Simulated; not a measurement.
Hf: the effect of functional

Hf:

```
Hf
1.0
    -1.81695    1.81695    1.81695
     1.81695   -1.81695    1.81695
     1.81695    1.81695   -1.81695
Hf
1
Direct
  0.00000 0.00000 0.00000
```

This isn't the form of Hf at room conditions, which is hcp.

The cell isn't the ideal one: volume scaled by 1.02.

Alike in all runs:

- Program: an electronic-structure code
- Task: single point
- Potentials or basis: all-electron LAPW, scalar-relativistic
- Cutoff: 210 eV (chosen from the basis error)
- Basis error allowed: 0.001 eV/atom
- k mesh: 10 × 10 × 10
- Occupations: fermi-dirac, width 0.05 eV
- Spin: no spin polarisation

Question: One run gave: pressure -10.4 GPa. Which functional did it use?
A. PBEsol
B. r2SCAN
C. LDA

Answer: A.

```tsv
functional	pressure (GPa)
LDA	-13.9
PBEsol	-10.4
r2SCAN	-7.1
```

Wall-clock times: LDA single point, 1.8 s; PBEsol single point, 1.9 s; r2SCAN single point, 2.5 s. They ran on one thread of AMD EPYC 9R45 (Zen 5). Each time covers all that its run computed. The hosts were shared with other jobs. The program was a development build.
